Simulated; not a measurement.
Structures of GaMo$_{3}$: which is lowest?

Plane-wave DFT with scalar-relativistic PAW potentials, cutoff 420 eV, Γ-centred meshes chosen by cell and gap, Gaussian smearing with energies taken to zero width. Every cell was relaxed (cell and atoms) in a run of its own, within the symmetry of its start. Functional: PBE.

Relaxed structures (starts from databases or built by putting these elements on another compound's sites):
A. P6_3/mmc, 8 atoms in the computed cell, a = 5.589 Å, c = 4.608 Å; sites (symmetry × multiplicity) Ga -6m2 × 2, Mo mm2 × 6; start: built
B. Pm-3n, 8 atoms in the computed cell, a = 4.965 Å; sites (symmetry × multiplicity) Ga m-3. × 2, Mo -4m.2 × 6; start: database
C. I4/mmm, 4 atoms in the computed cell, a = 3.726 Å, c = 8.947 Å; sites (symmetry × multiplicity) Ga 4/mmm × 2, Mo -4m2 × 4 + 4/mmm × 2; start: built

Question: Rank them by energy. Could pressure change the order?

Answer:
```tsv
structure	group	E − E(lowest) (meV/atom)	V (Å³/atom)	gap on mesh (eV)
B	Pm-3n	0.0	15.30	0.00
A	P6_3/mmc	171	15.58	0.00
C	I4/mmm	261	15.52	0.00
```

B is lowest, 171 meV/atom under A. The lowest is also the densest of these, so pressure wouldn't bring one of the others in at first order. Other structures may lie lower than all of these, and vibrations aren't counted.

Timing: 3 timed runs behind this (PBE cell relaxation; inputs of 4 to 8 atoms) needed 41 s to 5.9 min of wall time each, on one thread of Arm Neoverse V1 or Intel Xeon 6975P-C (Granite Rapids). Launch command: `dft run input.yaml --threads 1 --pin off --max-ram 2560MiB --backend cpu --events-out ev --progress --plain --runs-dir out`. The hosts were shared, and the program was a development build.
